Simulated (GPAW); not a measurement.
MoP:

```
Mo P
1.0
     3.22300    0.00000    0.00000
    -1.61150    2.79120    0.00000
     0.00000    0.00000    3.19100
Mo P
1 1
Cartesian
  0.0000 0.0000 0.0000
  0.0000 1.8608 1.5955
```

| Property | Result |
| --- | --- |
| Program | GPAW 26.7.0 |
| Task | relaxation of cell and atoms |
| Functional | BLYP |
| Dispersion | D3 |
| Potentials or basis | PAW data sets generated in the run's folder for this functional |
| Cutoff | 600 eV |
| Basis | pw |
| k mesh | 7 × 7 × 6 |
| Occupations | fermi-dirac, width 0.05 eV |
| Spin | no spin polarisation |

At the start: pressure 3.3 GPa; volume 14.35 Å³/atom.

How do energy, volume and symmetry change on relaxing?

Over 5 steps the energy falls by 5.5 meV/atom and the volume is 14.63 Å³/atom (+1.9 %); space group P-6m2 (No. 187, to 0.05 Å).

The path:
| step | energy change (eV) | largest force (eV/Å) | pressure (GPa) | volume (Å³) |
| --- | --- | --- | --- | --- |
| 1 | 0.0000 | 0.0000 | 3.28 | 28.71 |
| 2 | -0.0046 | 0.0000 | 1.96 | 28.89 |
| 3 | -0.0099 | 0.0000 | -0.65 | 29.28 |
| 4 | -0.0105 | 0.0000 | -0.70 | 29.30 |
| 5 | -0.0110 | 0.0000 | -0.24 | 29.27 |

Final structure:
```xyz
2
Lattice="3.2659 0.0000 0.0000 -1.6330 2.8284 0.0000 0.0000 0.0000 3.1682" Properties=species:S:1:pos:R:3 pbc="T T T"
Mo    0.0000    0.0000    0.0000
P     0.0000    1.8856    1.5841
```

Caveat: the real-space grid changes only in steps as the cell moves; pairwise dispersion overbinds metals, which lowers pressure and volume.

Cost: the BLYP+D3 cell relaxation behind this (2 atoms in its input) took 42 s of wall time on one thread of Arm Neoverse V1. The host was shared with other jobs, which can slow a run.
